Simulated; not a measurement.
Level of theory: DFT PBEsol, scalar-relativistic, plane waves, PAW. All cells share a 420 eV cutoff and Γ-centred k meshes spaced at most 0.3 Å⁻¹ (0.19 for metals, 2π included).

These are static lattice energies at zero pressure. Only the structures computed here compete, so a lower one can exist. The k mesh leaves about 4 meV/atom of noise in metals. Spin–orbit coupling is left out. No run is spin-polarised.

13 distinct structures were compared, and only named types are asked about.

Problem. Which is lower for Re, the beta-tungsten (A15) or the bcc structure, and by how much?

Solution. The beta-tungsten (A15) structure, by 138 meV/atom. It takes 14.8 Å³/atom against 14.7.

Problem. Which is lower for Re, the beta-tungsten (A15) or the hcp structure, and by how much?

Solution. The hcp structure, by 184 meV/atom. It takes 14.6 Å³/atom against 14.8.

Problem. Which is lower for Re, the simple hexagonal or the alpha-gallium structure, and by how much?

Solution. The alpha-gallium structure, by 267 meV/atom. It takes 16.5 Å³/atom against 15.8.

Cost: 23 of the runs behind this (PBEsol cell relaxation) took 9.2 s to 6.4 min of wall time each (median 34 s), on 1 to 4 threads of Arm Neoverse V1 or Intel Xeon at 2.5 GHz (Skylake/Cascade Lake), where recorded. Some hosts were shared, and the program was a development build.
